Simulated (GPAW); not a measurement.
A calculation with GPAW 26.7.0 of B2W (ASE script, structure typed inline):

Contents of run.py:

```python
from ase import Atoms
from ase.dft.bandgap import bandgap
from ase.io import write
from ase.units import Bohr, GPa
from gpaw import GPAW, PW
from gpaw.elf import elf_from_dft_calculation

atoms = Atoms(['W', 'B', 'B'],
              cell=[[3.02, 0.0, 0.0],
                    [-1.51, 2.6153967194, 0.0],
                    [0.0, 0.0, 3.05]],
              scaled_positions=[[0.0, 0.0, 0.0],
                                [0.6666666667, 0.3333333333, 0.5],
                                [0.3333333333, 0.6666666667, 0.5]],
              pbc=True)

calc = GPAW(mode=PW(800),
            xc='PBE',
            kpts={'size': (10, 10, 9), 'gamma': True},
            occupations={'name': 'fermi-dirac', 'width': 0.05},
            nbands=21,
            convergence={'density': 1e-05, 'energy': 1e-05},
            maxiter=150,
            txt='gpaw.txt')
atoms.calc = calc
energy = atoms.get_potential_energy()
forces = atoms.get_forces()
stress = atoms.get_stress()
calc.write('gs.gpw')
write('result.traj', atoms)
print(f'Energy: {energy:.6f} eV')
print('Forces (eV/A):')
print(forces.round(4))
print('Stress (GPa):', (stress / GPa).round(3))
print('Fermi level:', round(calc.get_fermi_level(), 4), 'eV')
print(f'Gap: {bandgap(calc)[0]:.4f} eV, direct: {bandgap(calc, direct=True)[0]:.4f} eV')

# fields on the real-space grid
write('density.cube', atoms, data=calc.get_pseudo_density() * Bohr**3)
write('potential.cube', atoms, data=calc.get_electrostatic_potential())
write('elf.cube', atoms, data=elf_from_dft_calculation(calc).data)
```

Potentials or basis: GPAW PAW data sets (gpaw-data 1.2.1), pw.

Launch:

```sh
$ OMP_NUM_THREADS=1 python run.py
```

Q: Write the same calculation in another form: native input, Cartesian positions.

A: As run:

Contents of run.py:

```python
from ase.io import read
from gpaw import PW
from gpaw.dft import DFT

atoms = read('B2W.xyz')

dft = DFT(atoms,
          mode=PW(800),
          xc='PBE',
          kpts={'size': (10, 10, 9), 'gamma': True},
          occupations={'name': 'fermi-dirac', 'width': 0.05},
          nbands=21,
          convergence={'density': 1e-05, 'energy': 1e-05},
          maxiter=150,
          txt='gpaw.txt')
print(f'Energy: {dft.calculate_energy():.6f} eV')
print('Forces (eV/A):')
print(dft.calculate_forces().round(4))
print('Stress (eV/A^3):', dft.calculate_stress().round(6))
dft.write_gpw_file('gs.gpw')
```

The input B2W.xyz:

```xyz
3
Lattice="3.0200000000 0.0000000000 0.0000000000 -1.5100000000 2.6153967194 0.0000000000 0.0000000000 0.0000000000 3.0500000000" Properties=species:S:1:pos:R:3 pbc="T T T"
W      0.0000000000      0.0000000000      0.0000000000
B      1.5100000002      0.8717989064      1.5250000000
B     -0.0000000002      1.7435978130      1.5250000000
```

Potentials or basis: GPAW PAW data sets (gpaw-data 1.2.1), pw.

Launch:

```sh
$ OMP_NUM_THREADS=1 python run.py
```

Both were run:

|  | ASE script, structure typed inline | native input, Cartesian positions |
| --- | --- | --- |
| Pressure | 37.4 GPa | 37.4 GPa |
| Band gap on the k mesh | none (metal or under the smearing width) | none (metal or under the smearing width) |

Keys that steer only the numerical path or the files written may differ.

Caveat: the pressure on the cell as given is tens of GPa.

Of two timed runs behind this (PBE single point; inputs of 3 atoms), the shorter needed 22 s of wall time and the longer 27 s, on one thread of Arm Neoverse V1 or Arm Neoverse V2. The hosts were shared with other jobs, which can slow a run.
